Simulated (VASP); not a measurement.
# CdSe: molecular dynamics at constant enthalpy

CdSe, F-43m (no. 216), 216 atoms in the cell. PBE, molecular dynamics; PAW potentials Cd, Se (PBE set).

Ensemble: NpH; Starting temperature (K): 700; Forces from: machine-learned force field; Force field trained on: 24 atoms, 2x2x1 mesh.

## Input

INCAR.step1:
```
SYSTEM = CdSe
ML_LMLFF = .True.       
ML_MODE  = run          
IBRION   = 0              ! ionic algorithm
ISYM     = 0            
ML_OUTBLOCK= 10           
TEBEG    = 700          
TEEND    = 700          
MDALGO   = 3            
ISIF     = 3              ! what is computed and relaxed
LANGEVIN_GAMMA= 5 5          
LANGEVIN_GAMMA_L= 5            
PMASS    = 500          
NSW      = 5000           ! ionic steps
POTIM    = 3.0            ! step
RANDOM_SEED= 793596 0 0    
```

INCAR.step2, as INCAR.step1 but for:
```
- LANGEVIN_GAMMA = 5 5
- LANGEVIN_GAMMA_L = 5
- NSW = 5000
+ LANGEVIN_GAMMA = 0 0
+ LANGEVIN_GAMMA_L = 0
+ NSW = 20000
```

KPOINTS:
```
k-points
0
Gamma
  1 1 1
```

POSCAR.step1:
```
CdSe
1.0
   18.4216271916      0.0000000000      0.0000000000
    0.0000000000     18.4216271916      0.0000000000
    0.0000000000      0.0000000000     18.4216271916
Cd Se
108 108
Direct
    0.0000000000      0.0000000000      0.0000000000
    0.0000000000      0.0000000000      0.3333333333
    0.0000000000      0.0000000000      0.6666666667
    0.0000000000      0.3333333333      0.0000000000
    0.0000000000      0.3333333333      0.3333333333
    0.0000000000      0.3333333333      0.6666666667
    0.0000000000      0.6666666667      0.0000000000
    0.0000000000      0.6666666667      0.3333333333
    0.0000000000      0.6666666667      0.6666666667
    0.3333333333      0.0000000000      0.0000000000
    0.3333333333      0.0000000000      0.3333333333
    0.3333333333      0.0000000000      0.6666666667
    0.3333333333      0.3333333333      0.0000000000
    0.3333333333      0.3333333333      0.3333333333
    0.3333333333      0.3333333333      0.6666666667
    0.3333333333      0.6666666667      0.0000000000
    0.3333333333      0.6666666667      0.3333333333
    0.3333333333      0.6666666667      0.6666666667
    0.6666666667      0.0000000000      0.0000000000
    0.6666666667      0.0000000000      0.3333333333
    0.6666666667      0.0000000000      0.6666666667
    0.6666666667      0.3333333333      0.0000000000
    0.6666666667      0.3333333333      0.3333333333
    0.6666666667      0.3333333333      0.6666666667
    0.6666666667      0.6666666667      0.0000000000
    0.6666666667      0.6666666667      0.3333333333
    0.6666666667      0.6666666667      0.6666666667
    0.0000000000      0.1666666667      0.1666666667
    0.0000000000      0.1666666667      0.5000000000
    0.0000000000      0.1666666667      0.8333333333
    0.0000000000      0.5000000000      0.1666666667
    0.0000000000      0.5000000000      0.5000000000
    0.0000000000      0.5000000000      0.8333333333
    0.0000000000      0.8333333333      0.1666666667
    0.0000000000      0.8333333333      0.5000000000
    0.0000000000      0.8333333333      0.8333333333
    0.3333333333      0.1666666667      0.1666666667
    0.3333333333      0.1666666667      0.5000000000
    0.3333333333      0.1666666667      0.8333333333
    0.3333333333      0.5000000000      0.1666666667
    0.3333333333      0.5000000000      0.5000000000
    0.3333333333      0.5000000000      0.8333333333
    0.3333333333      0.8333333333      0.1666666667
    0.3333333333      0.8333333333      0.5000000000
    0.3333333333      0.8333333333      0.8333333333
    0.6666666667      0.1666666667      0.1666666667
    0.6666666667      0.1666666667      0.5000000000
    0.6666666667      0.1666666667      0.8333333333
    0.6666666667      0.5000000000      0.1666666667
    0.6666666667      0.5000000000      0.5000000000
    0.6666666667      0.5000000000      0.8333333333
    0.6666666667      0.8333333333      0.1666666667
    0.6666666667      0.8333333333      0.5000000000
    0.6666666667      0.8333333333      0.8333333333
    0.1666666667      0.0000000000      0.1666666667
    0.1666666667      0.0000000000      0.5000000000
    0.1666666667      0.0000000000      0.8333333333
    0.1666666667      0.3333333333      0.1666666667
    0.1666666667      0.3333333333      0.5000000000
    0.1666666667      0.3333333333      0.8333333333
    0.1666666667      0.6666666667      0.1666666667
    0.1666666667      0.6666666667      0.5000000000
    0.1666666667      0.6666666667      0.8333333333
    0.5000000000      0.0000000000      0.1666666667
    0.5000000000      0.0000000000      0.5000000000
    0.5000000000      0.0000000000      0.8333333333
    0.5000000000      0.3333333333      0.1666666667
    0.5000000000      0.3333333333      0.5000000000
    0.5000000000      0.3333333333      0.8333333333
[... 95 lines left out ...]
    0.2500000000      0.0833333333      0.7500000000
    0.2500000000      0.4166666667      0.0833333333
    0.2500000000      0.4166666667      0.4166666667
    0.2500000000      0.4166666667      0.7500000000
    0.2500000000      0.7500000000      0.0833333333
    0.2500000000      0.7500000000      0.4166666667
    0.2500000000      0.7500000000      0.7500000000
    0.5833333333      0.0833333333      0.0833333333
    0.5833333333      0.0833333333      0.4166666667
    0.5833333333      0.0833333333      0.7500000000
    0.5833333333      0.4166666667      0.0833333333
    0.5833333333      0.4166666667      0.4166666667
    0.5833333333      0.4166666667      0.7500000000
    0.5833333333      0.7500000000      0.0833333333
    0.5833333333      0.7500000000      0.4166666667
    0.5833333333      0.7500000000      0.7500000000
    0.9166666667      0.0833333333      0.0833333333
    0.9166666667      0.0833333333      0.4166666667
    0.9166666667      0.0833333333      0.7500000000
    0.9166666667      0.4166666667      0.0833333333
    0.9166666667      0.4166666667      0.4166666667
    0.9166666667      0.4166666667      0.7500000000
    0.9166666667      0.7500000000      0.0833333333
    0.9166666667      0.7500000000      0.4166666667
    0.9166666667      0.7500000000      0.7500000000
    0.2500000000      0.2500000000      0.2500000000
    0.2500000000      0.2500000000      0.5833333333
    0.2500000000      0.2500000000      0.9166666667
    0.2500000000      0.5833333333      0.2500000000
    0.2500000000      0.5833333333      0.5833333333
    0.2500000000      0.5833333333      0.9166666667
    0.2500000000      0.9166666667      0.2500000000
    0.2500000000      0.9166666667      0.5833333333
    0.2500000000      0.9166666667      0.9166666667
    0.5833333333      0.2500000000      0.2500000000
    0.5833333333      0.2500000000      0.5833333333
    0.5833333333      0.2500000000      0.9166666667
    0.5833333333      0.5833333333      0.2500000000
    0.5833333333      0.5833333333      0.5833333333
    0.5833333333      0.5833333333      0.9166666667
    0.5833333333      0.9166666667      0.2500000000
    0.5833333333      0.9166666667      0.5833333333
    0.5833333333      0.9166666667      0.9166666667
    0.9166666667      0.2500000000      0.2500000000
    0.9166666667      0.2500000000      0.5833333333
    0.9166666667      0.2500000000      0.9166666667
    0.9166666667      0.5833333333      0.2500000000
    0.9166666667      0.5833333333      0.5833333333
    0.9166666667      0.5833333333      0.9166666667
    0.9166666667      0.9166666667      0.2500000000
    0.9166666667      0.9166666667      0.5833333333
    0.9166666667      0.9166666667      0.9166666667
```

Commands (each step's output is kept before the next begins):
```
cat potpaw_PBE.64/Cd/POTCAR potpaw_PBE.64/Se/POTCAR > POTCAR
cp ../ML_FF ML_FF
cp INCAR.step1 INCAR
cp POSCAR.step1 POSCAR
mpirun -np 8 vasp_std > vasp.out
cp CONTCAR POSCAR
cp ../ML_FF ML_FF
cp INCAR.step2 INCAR
mpirun -np 8 vasp_std > vasp.out
```

## Result

- Mean volume (Å³/atom): 30.203
- Mean temperature (K): 677
- Standard error of the mean temperature (K): 0.2
- Spread of the conserved energy (meV/atom): 0.04
- Standard error of the mean volume (Å³/atom): 0.0058
- Mean pressure (GPa): 0.00
- First-shell coordination: Cd-Cd 12.0, Cd-Se 4.0, Se-Se 12.0
- Force error on the training data (eV/Å): 0.029
- Energy error on the training data (eV/atom): 0.0009

Course of the run:

| Time (fs) | Temperature (K) | Potential energy less the first (meV/atom) | Conserved energy less the first (meV/atom) | Volume (Å³/atom) |
|---|---|---|---|---|
| 30 | 701 | 0.0 | 0.00 | 30.507 |
| 4560 | 680 | 2.8 | 0.01 | 30.144 |
| 9090 | 676 | 3.3 | 0.00 | 30.631 |
| 13650 | 616 | 11.1 | 0.02 | 29.915 |
| 18690 | 652 | 6.4 | 0.01 | 30.180 |
| 23220 | 651 | 6.5 | 0.01 | 29.998 |
| 27750 | 697 | 0.5 | 0.00 | 30.373 |
| 32280 | 686 | 2.0 | 0.01 | 30.183 |
| 36810 | 688 | 1.8 | 0.01 | 30.029 |
| 41340 | 667 | 4.5 | 0.01 | 30.256 |
| 46380 | 694 | 1.0 | 0.01 | 30.635 |
| 50940 | 627 | 9.7 | 0.02 | 29.918 |
| 55470 | 688 | 1.7 | 0.00 | 29.793 |
| 60000 | 719 | -2.4 | 0.00 | 29.895 |

REPORT:
```
MDALGO =   3
        LANGEVIN_GAMMA =     0.000    0.000
      LANGEVIN_GAMMA_L =     0.000
               SCALING =       0
                 CNEXP =     9.000   14.000
                 PMASS =   500.00000
   LATTICE_CONSTRAINTS =   T T T (X,Y,Z) = 9 degree(s) of freedom
           RANDOM_SEED =            793596                0                0

   original number of atomic DOF:        648
   number of independent constraints:      0
   number of active DOF:                 648

========================================
         MD step No.      10
========================================

   p_b>      0.000     -6.076      3.191     -2.885

   t_b>    700.000    703.094    554.339    701.056

  >Energies
                    E_tot             E_pot             E_kin               EPS                ES
   e_b>   -0.55160743E+03   -0.57145300E+03    0.19845567E+02    0.00000000E+00    0.00000000E+00

           RANDOM_SEED =            793596            13140                0

[... steps left out ...]

========================================
         MD step No.   20000
========================================

   p_b>      0.000      1.625      3.304      4.929

   t_b>    700.000    716.327    944.250    719.449

  >Energies
                    E_tot             E_pot             E_kin               EPS                ES
   e_b>   -0.55160678E+03   -0.57197304E+03    0.20366256E+02    0.00000000E+00    0.00000000E+00

           RANDOM_SEED =            793596           280000               26
```

REPORT.step1:
```
MDALGO =   3
        LANGEVIN_GAMMA =     5.000    5.000
      LANGEVIN_GAMMA_L =     5.000
               SCALING =       0
                 CNEXP =     9.000   14.000
                 PMASS =   500.00000
   LATTICE_CONSTRAINTS =   T T T (X,Y,Z) = 9 degree(s) of freedom
           RANDOM_SEED =            793596                0                0

   original number of atomic DOF:        648
   number of independent constraints:      0
   number of active DOF:                 648

  Atomic velocities initialized by STEP_tb

  Lattice velocities initialized by STEP_tb

========================================
         MD step No.      10
========================================

   p_b>      0.000     11.380      2.404     13.784

   t_b>    700.000    492.071   1652.929    507.973

  >Energies
                    E_tot             E_pot             E_kin               EPS                ES
   e_b>   -0.57047643E+03   -0.58485619E+03    0.14379757E+02    0.00000000E+00    0.00000000E+00

           RANDOM_SEED =            793596            14454                0

[... steps left out ...]

========================================
         MD step No.    5000
========================================

   p_b>      0.000     -5.833      3.216     -2.617

   t_b>    700.000    701.459    645.559    700.693

  >Energies
                    E_tot             E_pot             E_kin               EPS                ES
   e_b>   -0.55172309E+03   -0.57155840E+03    0.19835310E+02    0.00000000E+00    0.00000000E+00

           RANDOM_SEED =            793596           571314                6
```

OSZICAR:
```
10 T=   701. E= -.55160743E+03 F= -.57145300E+03 E0= -.57145300E+03  EK= 0.19846E+02 SP= 0.00E+00 SK= 0.00E+00
     20 T=   667. E= -.55160493E+03 F= -.57047990E+03 E0= -.57047990E+03  EK= 0.18875E+02 SP= 0.00E+00 SK= 0.00E+00
     30 T=   675. E= -.55160587E+03 F= -.57071701E+03 E0= -.57071701E+03  EK= 0.19111E+02 SP= 0.00E+00 SK= 0.00E+00
     40 T=   690. E= -.55160748E+03 F= -.57114788E+03 E0= -.57114788E+03  EK= 0.19540E+02 SP= 0.00E+00 SK= 0.00E+00
     50 T=   665. E= -.55160551E+03 F= -.57041823E+03 E0= -.57041823E+03  EK= 0.18813E+02 SP= 0.00E+00 SK= 0.00E+00
     60 T=   667. E= -.55160607E+03 F= -.57047828E+03 E0= -.57047828E+03  EK= 0.18872E+02 SP= 0.00E+00 SK= 0.00E+00
     70 T=   704. E= -.55160628E+03 F= -.57152700E+03 E0= -.57152700E+03  EK= 0.19921E+02 SP= 0.00E+00 SK= 0.00E+00
     80 T=   737. E= -.55161064E+03 F= -.57248689E+03 E0= -.57248689E+03  EK= 0.20876E+02 SP= 0.00E+00 SK= 0.00E+00
     90 T=   643. E= -.55160291E+03 F= -.56979973E+03 E0= -.56979973E+03  EK= 0.18197E+02 SP= 0.00E+00 SK= 0.00E+00
    100 T=   683. E= -.55160770E+03 F= -.57094944E+03 E0= -.57094944E+03  EK= 0.19342E+02 SP= 0.00E+00 SK= 0.00E+00
[... left out ...]
  16920 T=   657. E= -.55160446E+03 F= -.57019688E+03 E0= -.57019688E+03  EK= 0.18592E+02 SP= 0.00E+00 SK= 0.00E+00
  17440 T=   711. E= -.55160819E+03 F= -.57173372E+03 E0= -.57173372E+03  EK= 0.20126E+02 SP= 0.00E+00 SK= 0.00E+00
  17950 T=   661. E= -.55160499E+03 F= -.57031387E+03 E0= -.57031387E+03  EK= 0.18709E+02 SP= 0.00E+00 SK= 0.00E+00
  18460 T=   683. E= -.55160713E+03 F= -.57093763E+03 E0= -.57093763E+03  EK= 0.19330E+02 SP= 0.00E+00 SK= 0.00E+00
  18970 T=   660. E= -.55160414E+03 F= -.57028266E+03 E0= -.57028266E+03  EK= 0.18679E+02 SP= 0.00E+00 SK= 0.00E+00
  19490 T=   754. E= -.55160945E+03 F= -.57296360E+03 E0= -.57296360E+03  EK= 0.21354E+02 SP= 0.00E+00 SK= 0.00E+00
  20000 T=   719. E= -.55160678E+03 F= -.57197304E+03 E0= -.57197304E+03  EK= 0.20366E+02 SP= 0.00E+00 SK= 0.00E+00
```

OSZICAR.step1:
```
10 T=   508. E= -.57047643E+03 F= -.58485619E+03 E0= -.58485619E+03  EK= 0.14380E+02 SP= 0.00E+00 SK= 0.00E+00
     20 T=   418. E= -.56791551E+03 F= -.57976112E+03 E0= -.57976112E+03  EK= 0.11846E+02 SP= 0.00E+00 SK= 0.00E+00
     30 T=   484. E= -.56662883E+03 F= -.58032682E+03 E0= -.58032682E+03  EK= 0.13698E+02 SP= 0.00E+00 SK= 0.00E+00
     40 T=   439. E= -.56508061E+03 F= -.57749404E+03 E0= -.57749404E+03  EK= 0.12413E+02 SP= 0.00E+00 SK= 0.00E+00
     50 T=   453. E= -.56248258E+03 F= -.57530558E+03 E0= -.57530558E+03  EK= 0.12823E+02 SP= 0.00E+00 SK= 0.00E+00
     60 T=   500. E= -.55939251E+03 F= -.57354158E+03 E0= -.57354158E+03  EK= 0.14149E+02 SP= 0.00E+00 SK= 0.00E+00
     70 T=   536. E= -.55743434E+03 F= -.57259872E+03 E0= -.57259872E+03  EK= 0.15164E+02 SP= 0.00E+00 SK= 0.00E+00
     80 T=   543. E= -.55608508E+03 F= -.57144550E+03 E0= -.57144550E+03  EK= 0.15360E+02 SP= 0.00E+00 SK= 0.00E+00
     90 T=   584. E= -.55519748E+03 F= -.57172121E+03 E0= -.57172121E+03  EK= 0.16524E+02 SP= 0.00E+00 SK= 0.00E+00
    100 T=   685. E= -.55364028E+03 F= -.57302138E+03 E0= -.57302138E+03  EK= 0.19381E+02 SP= 0.00E+00 SK= 0.00E+00
[... left out ...]
   4230 T=   675. E= -.54821236E+03 F= -.56732843E+03 E0= -.56732843E+03  EK= 0.19116E+02 SP= 0.00E+00 SK= 0.00E+00
   4360 T=   734. E= -.54978756E+03 F= -.57056564E+03 E0= -.57056564E+03  EK= 0.20778E+02 SP= 0.00E+00 SK= 0.00E+00
   4490 T=   729. E= -.54953096E+03 F= -.57015387E+03 E0= -.57015387E+03  EK= 0.20623E+02 SP= 0.00E+00 SK= 0.00E+00
   4620 T=   713. E= -.54972768E+03 F= -.56991642E+03 E0= -.56991642E+03  EK= 0.20189E+02 SP= 0.00E+00 SK= 0.00E+00
   4740 T=   709. E= -.55128525E+03 F= -.57134729E+03 E0= -.57134729E+03  EK= 0.20062E+02 SP= 0.00E+00 SK= 0.00E+00
   4870 T=   647. E= -.55278321E+03 F= -.57110822E+03 E0= -.57110822E+03  EK= 0.18325E+02 SP= 0.00E+00 SK= 0.00E+00
   5000 T=   701. E= -.55172309E+03 F= -.57155840E+03 E0= -.57155840E+03  EK= 0.19835E+02 SP= 0.00E+00 SK= 0.00E+00
```

Limits: the forces come from a machine-learned force field (ML_FF) trained on 24 atoms, 2x2x1 mesh in a run that isn't shown, not from a calculation at each step.

VASP 6.6.1 took 274 s on 8 cores (Intel Xeon Platinum 8259CL @ 2.50GHz (Skylake/Cascade Lake)), a shared host.
